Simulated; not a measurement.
The system is CdI2.

```
CELL_PARAMETERS angstrom
4.24400 0.00000 0.00000
-2.12200 3.67541 0.00000
0.00000 0.00000 6.85900
ATOMIC_POSITIONS crystal
I 0.66667 0.33333 0.75080
I 0.33333 0.66667 0.24920
Cd 0.00000 0.00000 0.00000
```

A run of the program on this cell left the log below. Logs are shortened: lines on timing, memory, paths and dates and some standing lists are left out, and cuts for length are marked.

```text
Warning: RAYON_NUM_THREADS=2 ignored (pool sized by the plan → 2); use --threads N
hamiltonian.pseudopotentials.datasets: crystal makes datasets for this crystal and solves the spheres of its atoms anew in each pass: cutoff 240.0 eV, the density's 960.0 eV; for an error of 0.50 meV an atom under PBE, 1.5 meV for the cell; an energy difference from a run of another recipe may be off by several times the error for the cell, under r2SCAN by more, where some 0.1 meV an atom stays at smaller errors; Cd in spheres of 1.376 Å, 12 of its electrons in bands; I in spheres of 1.376 Å, 7 of its electrons in bands, 10 on its site; only band paths and densities of states list, in semicore columns, the levels of the semicore shells that are solved separately: 4d of I
Engine: dft, x86_64-unknown-linux-gnu
Pseudopotentials: kind: all_electron
Pseudopotential: I, paw, valence charge 17, recommended cutoff 240 eV (normal), crystal/all_electron/pbesol/scalar/gaussian/I, Koelling and Harmon's equation, gaussian nucleus
Pseudopotential: Cd, paw, valence charge 12, recommended cutoff 240 eV (normal), crystal/all_electron/pbesol/scalar/gaussian/Cd, Koelling and Harmon's equation, gaussian nucleus
Functional definition: PBEsol
  exchange = pbesol_x
  correlation = pbesol_c
Crystal: 3 atoms, lattice volume = 106.990 Å³
Basis set: ecut = 240 eV, 917 PW (Γ), exchange–correlation on 48×48×72 points (8 copies of the dense FFT grid, shifted against one another)
Bands: 17, of which v1, the nominal top of the filled ones, is band 13 counted from 1 (12 counted from 0)
Symmetry: 12 space group operations
Space group: P-3m1 (ITA 164), of the structure as read, at distance tolerance 4.7e-5 Å
k-points: 28 of 196
Non-local potential: I, projectors of the file, l = 0: 1, l = 1: 1
Non-local potential: Cd, projectors of the file, l = 0: 1, l = 1: 1, l = 2: 2
PAW form: soft (Blöchl's): semilocal exchange-correlation on the pseudo side does not see the compensation charge
PAW one-centre angular grid: I, 110 points (default); XC on its mesh's 1859 points in the sphere
PAW one-centre angular grid: Cd, 590 points (default); XC on its mesh's 1869 points in the sphere
Initial density: superposition of atomic densities (neutral atoms: chi_scale 0, normalization atom)
Initial wavefunctions: pseudopotential atomic-orbital guess
Functional: x = pbesol(κ = 0.804, μ = 0.12345679012345678), c = pbesol(β = 0.046)
iter 1 solved again at ethr=3.74e-3 eV; its pass at ethr=1.00e-1 eV (dr2=9.71e-1 eV) is discarded
SCF iter   1: F=—  HF=-539289.668874 eV  |F-HF|=—  |Δ(HF+E_count)|=         —  Δρ=1.88e-2  dr2=1.03e0  ethr=3.74e-3  ⟨swp⟩=5.6  Hψ=2756  notcnv=0
[... 11 lines left out ...]
  greatest PAW one-centre occupation: 0.968 electrons in one spin orbital (limit 2), on the Cd atom at site 2 (counted from 0), in its partial waves of l = 2
NSCF: frozen V_eff on 71 k-points
SCF converged after 8 iterations
Free energy (F): -539289.332541 eV
Harris-Foulkes:  -539289.332541 eV  (|F-HF|=1.21e-8)
Internal energy: -539289.332541 eV  (E = F + TS)
E sigma→0 (E₀):  -539289.332541 eV
Past the cutoff: the bands carry plane waves up to 1.75 times it, of which those up to 1.5 times it add -0.000237 eV an atom, each by itself; the spheres take 0.000311 eV an atom off the energy for waves past 1.75 times it
By the cutoff:   a pressure is off by up to 0.006 GPa (1.2 times the spheres' own share and the shells' term, over an atom's volume, and 0.004 GPa: a bound that held against runs at twice the plane waves)
Past the cutoffs: a stress includes 0.0006 GPa for waves and charges beyond them, in addition to the slope of what the spheres take
In the spheres:  the bands' charges fall short by 1.8e-7 e at most (sound up to 1e-3), those of shells solved beside the bands by 1.8e-7 e (sound up to 5e-4)
Fermi energy:    8.753379 eV
--- Per-component energies (eV) ---
  E_band       = 56.712883
  E_kinetic    = 334.996386
  E_local      = -4533.729633  (includes V_loc(G=0)·N_el)
  E_nonlocal   = 288.825658
  E_hartree    = 2124.687150
  E_xc         = -265.379553
  E_vxc        = -306.781880  (∫ρ·V_xc dr)
  E_paw        = -546027.426075  (= ΣΔE_a)
  E_vpaw       = -13038.647067  (= ΣTr[D̂ρ^β])
  E_ewald      = -4273.974467
  E_smearing   = -0.000000  (= −TS)
  E_closure    = 13062.667993  (closes the sum)
  Σ components = -539289.332541   (vs F -539289.332541, Δ=0.00e0)
  The terms above E_closure are by the made datasets' own strengths, without shells solved beside the bands.
--- Forces (eV/Å), atoms counted from 1 ---
  atom   1  I      0.00000000    -0.00000000     0.09442415
  atom   2  I      0.00000000     0.00000000    -0.09442415
  atom   3  Cd    -0.00000000    -0.00000000     0.00000000
  max |Σ_I F_I| component: 5.26e-31 eV/Å
--- Stress (GPa, compression-positive) ---
       -0.454722       0.000000      -0.000000
        0.000000      -0.454722       0.000000
       -0.000000       0.000000      -0.275813
  P = ⅓ Tr σ = -0.3951 GPa (-3.951 kbar)
  It holds what live shells' own plane waves past their cutoff add
--- Band table (eV; the first three rows and the last of 28) ---
  k-point 0: bands = ["-4.6066", "-3.8918", "0.0084", "0.0084", "0.1253", "0.2137", "0.2137", "3.7671", "7.2462", "7.2462", "7.4063", "7.4063", "7.4223", "9.9371", "11.8874"]
  k-point 1: bands = ["-4.5375", "-3.9864", "0.0086", "0.0086", "0.1314", "0.2137", "0.2137", "4.0632", "6.6955", "7.1696", "7.1696", "7.4950", "7.4950", "10.5630", "11.9227"]
  k-point 2: bands = ["-4.4329", "-4.1159", "0.0088", "0.0088", "0.1371", "0.2136", "0.2136", "4.5207", "5.9400", "7.1220", "7.1220", "7.5547", "7.5547", "11.1057", "11.9275"]
  k-point 27: bands = ["-3.8847", "-3.8725", "0.1434", "0.1724", "0.2245", "0.2614", "0.2822", "3.7980", "4.7813", "5.0264", "5.4853", "7.2104", "7.3000", "10.8986", "12.9488"]
```

Problem. What input gives this log?

Solution. Band structure with PBEsol, no spin polarisation. The files as run (others can give the same):

input.yaml
```yaml
crystal:
  lattice:
    - [4.244, 0.0, 0.0]
    - [-2.122, 3.6754118137, 0.0]
    - [0.0, 0.0, 6.859]
  atoms:
    - { symbol: I, position: [0.6666666667, 0.3333333333, 0.7508] }
    - { symbol: I, position: [0.3333333333, 0.6666666667, 0.2492] }
    - { symbol: Cd, position: [0.0, 0.0, 0.0] }
kpoints:
  mp_grid: { grid: [7, 7, 4] }
  band_path:
    path:
      - [0.0, 0.0, 0.0]
      - [0.5, 0.0, 0.0]
      - [0.3333333333, 0.3333333333, 0.0]
      - [0.0, 0.0, 0.0]
      - [0.0, 0.0, 0.5]
      - [0.5, 0.0, 0.5]
      - [0.3333333333, 0.3333333333, 0.5]
      - [0.0, 0.0, 0.5]
    npoints: 10
scf:
  occupations: { method: fermi_dirac, width: 0.05 }
hamiltonian:
  xc: pbesol
  pseudopotentials: { kind: all_electron, datasets: crystal }
output:
  forces: true
  stress: true
  eigenvalues: true
```

Potentials or basis: all-electron PAW datasets made for the crystal.
Launch:
```bash
$ dft run input.yaml --threads 2 --pin off --max-ram 8192MiB --backend cpu --events-out ev --progress --plain --runs-dir out
```

Caveat: spin-orbit coupling is left out, which moves the levels of the heavy elements; this functional lacks dispersion, which binds the layers, so the pressure and a relaxed spacing across them are unreliable.

The PBEsol band structure behind this (3 atoms in its input) needed 29 s on 2 threads of Intel Xeon at 2.5 GHz (Skylake/Cascade Lake), with a peak memory of 0.67 GiB. The host was shared, and the program was a development build.
